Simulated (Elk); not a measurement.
## Momentum density of YAs (Fm-3m)

```yaml
crystal:
  lattice:
    - [0.00000, 2.90500, 2.90500]
    - [2.90500, 0.00000, 2.90500]
    - [2.90500, 2.90500, 0.00000]
  atoms:
    - { symbol: Y, position: [0.50000, 0.50000, 0.50000] }
    - { symbol: As, position: [0.00000, 0.00000, 0.00000] }
```

Level of theory, where no other is named: LDA, all-electron APW+lo in Elk 11.2.3 with local patches, scalar-relativistic. k mesh 8×8×8, Fermi-Dirac smearing of 0.027 eV, RKmax 7.5. Cell and positions are as listed in the database, not relaxed. This phase needn't be the one found at ambient conditions.

The momentum density of the 26 electrons in bands (cores left out) is summed up to 8 bohr⁻¹ and integrated over planes: J(p) = ∬ ρ(p) d²p⊥, in electrons a cell per bohr⁻¹, impulse approximation, no correlation correction.

(1) What are the directional profiles (Cartesian directions)?

(2) How many electrons have |p| along the first direction under 4 bohr⁻¹?

## Answers

(1) 

```
p (bohr⁻¹)  J[100]  J[110]  J[111]
      0.00   9.742   9.550   9.526
      0.25   9.357   9.262   9.207
      0.50   7.993   7.967   8.111
      0.75   5.478   6.000   5.909
      1.00   4.175   3.796   3.771
      1.25   2.647   2.682   2.695
      1.50   2.050   2.053   2.085
      1.75   1.649   1.695   1.674
      2.00   1.407   1.407   1.402
      2.25   1.225   1.213   1.216
      2.50   1.079   1.076   1.075
      2.75   0.969   0.959   0.958
      3.00   0.856   0.860   0.858
      3.25   0.769   0.766   0.765
      3.50   0.678   0.677   0.679
      3.75   0.591   0.597   0.596
      4.00   0.517   0.521   0.520
```

(2) Twice the area under J[100] is 23.03 (the cutoff trims the planes, and the coarse grid in p adds an error of a per cent or so) of 26; the rest lies at higher momentum, in the tails that orthogonality to the cores and any tightly bound shells give, or beyond the cutoff.

Caveats: the listed cell is idealised, measured hot or off later refinements; this read-out of Elk was held against a second program or published values on a few crystals only; momentum cutoff trims the tails of tight shells; anisotropy of a metal carries mesh noise.

Run time: the Elk run behind this (2 atoms in its input, one SCF iteration) took 2 min on one thread of Arm Neoverse N1. Command: `OMP_NUM_THREADS=1 elk`. The host was shared with other jobs, which can slow a run.
